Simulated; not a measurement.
## Zone-centre phonons of SnS at 20 GPa: input and output

Method: DFT LDA, scalar-relativistic, plane waves, PAW.

Launched with:
```bash
dft run input.yaml --threads 1 --pin off --max-ram 3072MiB --backend cpu --events-out ev --progress --plain --runs-dir out
```

Input (bare energies are in eV):
```yaml
crystal:
  lattice:
    - [0.0, 2.6589801524, 2.6589801524]
    - [2.6589801524, 0.0, 2.6589801524]
    - [2.6589801524, 2.6589801524, 0.0]
  atoms:
    - { symbol: Sn, position: [0.5, 0.5, 0.5] }
    - { symbol: S, position: [0.0, 0.0, 0.0] }
basis:
  ecutwfc: 420
kpoints:
  mp_grid: { grid: [12, 12, 12] }
hamiltonian:
  xc: lda
scf:
  occupations: { method: fixed }
output:
  eigenvalues: true
phonons:
  method: dfpt
  eigenvectors: true
```

The end of the output:
```
--- Phonons (Γ-DFPT): 2 representative perturbations + reference, on 163 of 1728 k-points (Σ response iterations 6) ---
  k mesh reduced under 8 symmetry operations, with k and −k counted as one. Each operation leaves every solved perturbation unchanged. A smaller set is not used because it would not reduce the number of displacements ...
  ASR residual: 5.762e-4 → 0.000e0 eV/Å²; symmetrization residual: 3.534e-6 eV/Å²
  ASR residual per site (eV/Å²): 5.76e-4 2.64e-4
  Γ frequencies (cm⁻¹): 0.00 0.00 0.00 184.24 184.24 184.24
  non-analytic LO–TO correction: not included (Born effective charges unavailable; polar crystals: no LO–TO splitting at Γ)
```

It took 11 s on 1 thread of AMD EPYC 9R45 96-Core Processor (Zen 5), on a shared host, peak memory 0.63 GiB.

Without a gap, frequencies and elastic constants depend on the k mesh and the smearing, soft modes and shear constants most. Spin–orbit coupling is left out, which matters for heavy elements. Other phases may be more stable at this pressure. A semilocal functional can close a gap that the real compound has.

This rock-salt form isn't the usual stable structure of the compound at low pressure. The bands only touch here, so at this level the crystal is a zero-gap semiconductor or semimetal, not an ordinary metal; spin–orbit coupling, left out, can open or move such a gap.